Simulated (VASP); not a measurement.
Crystal: ScSi.

```
CELL_PARAMETERS angstrom
1.99696 -4.95349 0.00000
1.99696 4.95349 0.00000
0.00000 0.00000 3.66745
ATOMIC_POSITIONS crystal
Sc 0.13921 0.86079 0.25000
Sc 0.86079 0.13921 0.75000
Si 0.41944 0.58056 0.25000
Si 0.58056 0.41944 0.75000
```

The cell is a database's computed one.

| Item | Value |
| --- | --- |
| Program | VASP 6.6.1 |
| Task | relaxation of cell and atoms |
| Functional | LDA |
| Potentials or basis | VASP PAW LDA potentials, release 64 (Sc_sv, Si) |
| Cutoff | 600 eV |
| k mesh | 10 × 10 × 10 |
| Occupations | methfessel-paxton, width 0.1 eV |
| Spin | no spin polarisation |

At the start: pressure -5.4 GPa; volume 18.14 Å³/atom.

Question: Where does the relaxation end?

Answer: Over 10 steps the energy falls by 16.6 meV/atom and the volume is 17.21 Å³/atom (-5.1 %); space group Cmcm (No. 63, to 0.05 Å).

Step by step:
| step | energy change (eV) | largest force (eV/Å) | pressure (GPa) | volume (Å³) |
| --- | --- | --- | --- | --- |
| 1 | 0.0000 | 0.0758 | -5.39 | 72.56 |
| 2 | -0.0292 | 0.1734 | 4.69 | 66.34 |
| 3 | -0.0651 | 0.1269 | 0.01 | 68.89 |
| 4 | -0.0651 | 0.1278 | 0.12 | 68.81 |
| 5 | -0.0661 | 0.0293 | 0.12 | 68.79 |
| 6 | -0.0662 | 0.0141 | 0.11 | 68.78 |
| 7 | -0.0662 | 0.0120 | -0.08 | 68.89 |
| 8 | -0.0662 | 0.0145 | -0.05 | 68.87 |
| 9 | -0.0662 | 0.0129 | -0.04 | 68.86 |
| 10 | -0.0662 | 0.0074 | -0.02 | 68.86 |

Final structure:
```cif
data_structure
_symmetry_space_group_name_H-M 'P 1'
_symmetry_Int_Tables_number 1
_cell_length_a 5.2499
_cell_length_b 5.2499
_cell_length_c 3.6091
_cell_angle_alpha 90.000
_cell_angle_beta 90.000
_cell_angle_gamma 136.191
_cell_volume 68.86
loop_
_atom_site_label
_atom_site_type_symbol
_atom_site_fract_x
_atom_site_fract_y
_atom_site_fract_z
_atom_site_occupancy
Sc1 Sc 0.13895 0.86105 0.25000 1
Sc2 Sc 0.86105 0.13895 0.75000 1
Si1 Si 0.41844 0.58156 0.25000 1
Si2 Si 0.58156 0.41844 0.75000 1
```

The LDA cell relaxation behind this (4 atoms in its input) took 7.2 min on 2 MPI ranks of Intel Xeon 6975P-C (Granite Rapids). Command: `mpirun -np 2 vasp_std > vasp.out`. The host was shared with other jobs.
